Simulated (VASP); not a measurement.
Write the native input for VASP 6.6.1 that does the following.

| Property | Result |
| --- | --- |
| Task | single point |
| Functional | PBEsol |
| Potentials or basis | VASP PAW PBE potentials, release 64 (Ta_pv, P) |
| Cutoff | 520 eV |
| k mesh | 24 × 24 × 24 |
| Occupations | gaussian, width 0.1 eV |
| Spin | no spin polarisation |
| Further INCAR settings | ALGO = Fast; EDIFF = 1e-07; NBANDS = 24 |

The structure of TaP lies in POSCAR:

```
TaP
1.0
   -1.6624996000      1.6624996000      5.7006965200
    1.6624996000     -1.6624996000      5.7006965200
    1.6624996000      1.6624996000     -5.7006965200
Ta P
2 2
Direct
    0.7495844200      0.2495844200      0.5000000000
    0.9995844200      0.9995844200      0.0000000000
    0.1664175700      0.6664175700      0.5000000000
    0.4164175700      0.4164175700      0.0000000000
```

The cell is a database's computed one.

One way to write it, as run:

INCAR

```
PREC     = Accurate       # precision mode
ENCUT    = 520            # plane-wave cutoff, eV
EDIFF    = 1E-7           # SCF threshold, eV
ISMEAR   = 0              # smearing method
SIGMA    = 0.1            # smearing width, eV
LREAL    = False          # projectors in reciprocal space
LASPH    = True           # aspherical terms in the spheres
NELM     = 100            # most SCF steps
ALGO     = Fast           # electronic algorithm
ISIF     = 2              # what is computed and relaxed
LWAVE    = False          # write WAVECAR
LCHARG   = False          # write CHGCAR
GGA      = PS             # functional
NBANDS   = 24             # bands
```

KPOINTS

```
Automatic mesh
0
Gamma
  24 24 24
```

Potentials or basis: VASP PAW PBE potentials, release 64 (Ta_pv, P).

Launch:

```bash
$ cat potpaw_PBE.64/Ta_pv/POTCAR potpaw_PBE.64/P/POTCAR > POTCAR
$ mpirun -np 1 vasp_std > vasp.out
```

Results of the run:

```yaml
Pressure: -3.9 GPa
Largest_force: 0.012 eV/Å
Band_gap_on_the_k_mesh: none (metal or under the smearing width)
```

Caveat: the PAW data sets were made with another functional, which shifts forces and pressure a little.

Run time: 62 min on 1 thread of Intel(R) Xeon(R) 6975P-C (Granite Rapids) (shared host), peak memory 1.4 GiB.
